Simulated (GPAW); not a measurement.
Runs of GPAW 26.7.0 on TiP. It takes space group P6_3/mmc (No. 194, hexagonal). Conventional cell: a = 4.234 Å, b = 4.234 Å, c = 4.871 Å, α = 90.00°, β = 90.00°, γ = 120.00°. Ti (site symmetry -6m2) is surrounded by 5 P at 2.44 Å. P (site symmetry -6m2) is surrounded by 5 Ti at 2.44 Å. The cell comes from a database or a generator and needn't be the stable form of this composition.

```tsv
task	level	potentials or basis	U	k mesh	cutoff (eV)	maxiter	band path	band points	convergence	pressure (GPa)
band structure	PBEsol+U	PAW data sets generated in the run's folder for this functional, pw	Ti d U = 2 eV	6 × 6 × 5	600	150	GMKGALHA,LM,KH	100	-	-2.0
single point	LDA	the program's PAW data sets (release 1.2.1) made for this functional, pw	-	6 × 6 × 5	450	120	-	-	default	-6.2
band structure	PBEsol+U	PAW data sets generated in the run's folder for this functional, pw	Ti d U = 6 eV	6 × 6 × 5	600	150	GMKGALHA,LM,KH	100	-	1.6
band structure	LDA	the program's PAW data sets (release 1.2.1) made for this functional, pw	-	6 × 6 × 5	600	150	GMKGALHA,LM,KH	60	-	(a)
```

Alike in all rows: no spin polarisation; cell as given; smearing fermi-dirac 0.05 eV.

Estimate the missing entries.

(a) -6.3.

Caveats: U without spin polarisation on a metal has little footing (some runs); the U is typed as a test and isn't derived for this compound (some runs); the cutoff is short for stress and forces, so pressures can be off by a GPa or more (some runs).

Not every run made on this cell is shown here.

Wall time of the runs with 4 atoms in the input: LDA single point, 16 s on one thread of Intel Xeon 6975P-C (Granite Rapids); LDA band structure, 68 s on one thread of AMD EPYC 7R13 (Zen 3); PBEsol+U band structure (2 runs), 2.1 to 2.4 min each on one thread of Arm Neoverse V2. This isn't a like-for-like benchmark. The hosts were shared with other jobs.
